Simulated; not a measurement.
CrSBr:

```
Br Cr S
1.0
     3.54046    0.00000    0.00000
     0.00000    4.75547    0.00000
     0.00000    0.00000    8.39404
Br Cr S
2 2 2
Direct
  0.50000 0.50000 0.33404
  0.00000 0.00000 0.66596
  0.00000 0.50000 0.12126
  0.50000 0.00000 0.87874
  0.00000 0.00000 0.07050
  0.50000 0.50000 0.92950
```

The cell is a database's computed one.

Base run:

* Program: an electronic-structure code
* Functional: PBEsol
* Potentials or basis: all-electron LAPW, scalar-relativistic
* Cutoff: 258 eV
* Density cutoff: 1031 eV
* Basis error allowed: 0.002 eV/atom
* k mesh: 8 × 6 × 3
* Occupations: fermi-dirac, width 0.05 eV
* Spin: collinear spin, ferromagnetic start
* Starting moments: [0.0, 0.0, 3.0, 3.0, 0.0, 0.0] μB

Its results: band gap on the k mesh 0.32 eV, direct; pressure -2.9 GPa; net moment 6.00 μB per cell; site moments Br +0.01; Cr +2.92; S -0.10 μB; largest force 0.340 eV/Å.

Problem. The run is repeated on the same cell with these changes: functional from PBEsol to LDA. What comes out?

Solution. Band gap on the k mesh 0.16 eV, direct; pressure -5.3 GPa; net moment 6.00 μB per cell; site moments Br +0.02; Cr +2.89; S -0.09 μB; largest force 0.499 eV/Å.

LDA binds more tightly than PBEsol, so the same cell stands under less pressure.

Caveats: only a ferromagnetic start was run, and an antiferromagnetic order may lie lower in energy.

A k mesh can miss the band edges.

Not every run made on this cell is shown here.

Wall time of the runs with 6 atoms in the input: LDA band structure, 96 s; PBEsol band structure, 1.8 min. They ran on 4 threads of Arm Neoverse V1. Launch command: `dft run input.yaml --threads 4 --pin off --max-ram 14336MiB --backend cpu --events-out ev --progress --plain --runs-dir out`. This isn't a like-for-like benchmark. The hosts were shared, and the program was a development build.
